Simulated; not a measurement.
The system is CuPd (Skaergaardite).

```
Pd Cu
1.0
     2.98800    0.00000    0.00000
     0.00000    2.98800    0.00000
     0.00000    0.00000    2.98800
Pd Cu
1 1
Cartesian
  1.4940 1.4940 1.4940
  0.0000 0.0000 0.0000
```

| Property | Result |
| --- | --- |
| Program | unnamed code |
| Task | relaxation of cell and atoms |
| Functional | PBEsol |
| Dispersion | D3(BJ) |
| Potentials or basis | built-in PAW |
| Cutoff | 420 eV (not typed: the program's choice for these potentials) |
| k mesh | 9 × 9 × 9 |
| Occupations | fermi-dirac, width 0.05 eV |
| Spin | no spin polarisation |

At the start: volume 13.34 Å³/atom.

Task: How do energy, volume and symmetry change on relaxing?

Result: It ends after 5 steps and the volume is 12.50 Å³/atom (-6.3 %); space group Pm-3m (No. 221, to 0.05 Å).

Step by step:
```csv
step,energy change (eV),largest force (eV/Å),volume (Å³)
1,0.0000,0.0000,26.68
2,-0.0646,0.0000,24.94
3,-0.0646,0.0000,25.01
4,-0.0646,0.0000,25.00
5,-0.0636,0.0000,25.00
```

Final structure:
```xyz
2
Lattice="2.9242 0.0000 0.0000 0.0000 2.9242 0.0000 0.0000 0.0000 2.9242" Properties=species:S:1:pos:R:3 pbc="T T T"
Pd    1.4621    1.4621    1.4621
Cu    0.0000    0.0000    0.0000
```

Caveat: the plane-wave basis is chosen anew once the cell has moved, so the energies of steps on either side of that aren't comparable; pairwise dispersion overbinds metals, which lowers pressure and volume; the PAW data sets come from PBE, with cores solved anew for the run's functional, which leaves a small shift of forces and pressure.

Cost: the PBEsol+D3(BJ) cell relaxation behind this (2 atoms in its input) took 2.5 s of wall time on 2 threads of Intel Xeon 6975P-C (Granite Rapids), with a peak memory of 0.35 GiB. The command was `dft run input.yaml --threads 2 --pin off --max-ram 5632MiB --backend cpu --events-out ev --progress --plain --runs-dir out`. The host was shared with other jobs. The program was a development build.
